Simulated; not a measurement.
## Bi2Te3 with a Te vacancy: gradients before and after relaxing the atoms

Start: a supercell of Bi2Te3 (space group R-3m) built from a Materials Project structure (computed, not necessarily an observed phase), with all atoms left at the host's positions.

Space group C2/m (No. 12); a = 15.3049, b = 8.8363, c = 11.0509 Å, β = 103.35°.

```
site  Wyckoff  site symmetry       x       y       z
 Bi1       4i              m  0.6984  0.0000  0.1905
 Bi2       8j              1  0.4484  0.2500  0.1905
 Bi4       4i              m  0.1984  0.0000  0.1905
 Te9       4i              m  0.6084  0.0000  0.6504
Te10       8j              1  0.3584  0.2500  0.6504
Te12       4i              m  0.1084  0.0000  0.6504
Te13       4e             -1  0.7500  0.2500  0.0000
Te15       2b            2/m  0.5000  0.0000  0.0000
```

One atom of each set is listed; the run and its k-mesh use a cell of 19 atoms with edges of 11.05, 22.10, 22.10 Å.

Method: Kohn–Sham DFT, PBE, plane waves and PAW, scalar-relativistic, 420 eV cutoff, Γ-centred 5×3×3 k-points, Fermi–Dirac smearing 0.01 eV, cell charge +2.

The largest force at the start is 0.39 eV/Å. Relaxing the ions at fixed cell moves them by 0.107 Å at most (atom 7, Bi) and 0.072 Å rms. End positions:

Bi1 (0.3014, 0.0000, 0.8087)
Bi2 (0.5521, 0.2448, 0.8009)
Bi4 (0.7973, 0.0000, 0.8020)
Te9 (0.3915, 0.0000, 0.3557)
Te10 (0.6428, 0.2496, 0.3557)
Te12 (0.8919, 0.0000, 0.3554)
Te13 (0.2500, 0.2500, 0.0000)
Te15 (0.5000, 0.0000, 0.0000)

```tsv
site	moved (Å)	first shell before	first shell after	V_zz before (10²¹ V/m²)	η before
Bi1	0.009	6 Te at 3.07–3.27 Å	6 Te at 3.09–3.28 Å	1.52	0.66
Bi2	0.107	5 Te at 3.07–3.27 Å	5 Te at 3.02–3.31 Å	12.65	0.10
Bi4	0.093	5 Te at 3.07–3.27 Å	5 Te at 3.01–3.31 Å	12.37	0.11
Te9	0.068	3 Bi at 3.07 Å	3 Bi at 3.01–3.02 Å	-0.78	0.03
Te10	0.066	3 Bi at 3.07 Å	3 Bi at 3.08–3.10 Å	-5.46	0.95
Te12	0.063	3 Bi at 3.07 Å	3 Bi at 3.08–3.09 Å	-6.39	0.52
Te13	0.000	6 Bi at 3.27 Å	6 Bi at 3.28–3.31 Å	9.36	0.74
Te15	0.000	6 Bi at 3.27 Å	6 Bi at 3.28–3.31 Å	8.83	0.83
```

(1) What are V_zz and η after the relaxation?

Answers

(1) 

```
site  V_zz after  η after  change of V_zz
 Bi1        2.32     0.66           +0.80
 Bi2       10.38     0.21           -2.27
 Bi4        9.91     0.21           -2.46
 Te9        0.23     0.22               –
Te10        6.45     0.63               –
Te12       -6.23     0.99           +0.16
Te13       12.40     0.14           +3.04
Te15       11.86     0.19           +3.03
```

The largest change of V_zz along a kept axis is on Te13, from 9.36 to 12.40. In per cent, |V_zz| changes by -20 to +53 on Bi, -2 to +34 on Te (all sites that start above 0.5, bar those whose gradient vanishes or changes sign or whose main axis turns by over 40°). Where |V_zz| stays above 0.1 and the axes keep their order, η moves most on Te15, from 0.83 to 0.19. On Te10, Te9 the largest principal value lies along another axis in the second run, so the two V_zz can't be compared directly. The host's own positions weren't relaxed first, so part of the change far from the defect can be the host's relaxation.

The defect repeats with the cell of 19 atoms, so it feels its images: sites between two images don't show the values beside a lone defect, and zeros or small values of η there can come from the images' arrangement. Bi and Te carry a gradient in the pure host already, so the values there aren't the defect's effect alone. A uniform background compensates the cell's charge. Spin–orbit coupling is left out, which by the program's warning shifts gradients at and beside heavy atoms such as Bi by some per cent, and by up to a factor of two. With a gap of 0.1 eV on this mesh, small gradients can still move by 0.1 × 10²¹ V/m² or more as the k-mesh gets denser.
Before: The neighbours have not yet relaxed around the defect (largest force 0.39 eV/Å), so a real crystal will differ.

Of two timed runs behind this (inputs of 19 atoms), the shorter took 74 s of wall time and the longer 2.6 min, on 4 threads of Arm Neoverse V1. Launch command: `dft run input.yaml --threads 4 --pin off --max-ram 8192MiB --backend cpu --events-out ev --progress --plain --runs-dir out`. The machines were shared, so the times are rough. The program was a development build.
